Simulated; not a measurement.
Space group Fm-3m (No. 225). a = 5.751 Å, b = 5.751 Å, c = 5.751 Å, α = 90.00°, β = 90.00°, γ = 90.00°
```
atom site symmetry x y z
  Mn    8c      -43m  0.2500  0.7500  0.7500
  Mn    4b m-3m  0.5000  0.0000  0.0000
  Ge    4a m-3m  0.0000  0.0000  0.0000
```

Equation of state of this Mn3Ge structure (not necessarily the ground state), with shape and atoms relaxed at each volume where symmetry leaves them free. It has no gap at any of these volumes. Level of theory: DFT PBE, scalar-relativistic, plane waves, PAW.

Settings: cutoff 420 eV, Γ-centred mesh 12×12×12 on the computed 4-atom cell, Gaussian smearing of 0.10 eV; collinear spin.

```
V (Å³/atom) E − E(largest V) (meV/atom) P (GPa)
     10.462                        74.25    33.57
     10.818                        11.13    23.03
     11.175                       -30.06    14.02
     11.531                       -52.58     6.40
     11.888                       -59.45     0.01
     12.245                       -53.26    -5.31
     12.601                       -36.25    -9.71
     13.077                         0.00   -14.39
```

Q: Fit a third-order Birch–Murnaghan equation to E(V).

A: V0 = 11.89 Å³/atom, B0 = 194 GPa, B0' = 5.0.

Wall-clock times with 4 atoms in the input, where recorded: PBE single point (7 runs), 26 to 31 s each; PBE cell relaxation, 78 s. They ran on one thread of Arm Neoverse V2. This isn't a like-for-like benchmark. The hosts were shared with other jobs. The program was a development build.
